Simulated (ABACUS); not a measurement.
# Cu3N in ABACUS: the effect of functional

Crystal: Cu3N.

```xyz
4
Lattice="3.8817 0.0000 0.0000 0.0000 3.8817 0.0000 0.0000 0.0000 3.8817" Properties=species:S:1:pos:R:3 pbc="T T T"
Cu    0.0000    0.0000    1.9408
Cu    0.0000    1.9408    0.0000
Cu    1.9408    0.0000    0.0000
N     0.0000    0.0000    0.0000
```

The cell isn't the ideal one: volume scaled by 1.06.

Alike in all runs:

```yaml
Program: ABACUS 3.10.1
Task: equation of state
Potentials_or_basis: SG15 ONCV 1.2 PBE
Cutoff: 1252 eV
Density_cutoff: 5007 eV
Basis: plane waves
k_mesh: 5 × 5 × 5
Occupations: fermi-dirac, width 0.05 eV
Spin: no spin polarisation
```

```tsv
functional	gap on the mesh (eV)	pressure (GPa)
LDA	?	?
PBEsol	1.10	-9.8
revPBE	1.11	-1.4
RPBE	1.11	-0.3
```

Question: What does the run with functional LDA give?

Answer: gap on the mesh 1.13 eV; pressure -14.6 GPa.

Caveats: the potentials were made for another functional, which shifts forces and pressure; an odd mesh through Γ misses points on the zone boundary, where band edges often lie.

Runs at the PBE level aren't shown here.

Wall-clock times with 4 atoms in the input: LDA equation of state, 57 s; PBEsol equation of state, 62 s; RPBE equation of state, 65 s; revPBE equation of state, 75 s. They ran on 4 MPI ranks of AMD EPYC 7571. Launch command: `OMP_NUM_THREADS=1 mpirun -np 4 abacus > log`. This isn't a like-for-like benchmark. The hosts were shared, so the times are rough.
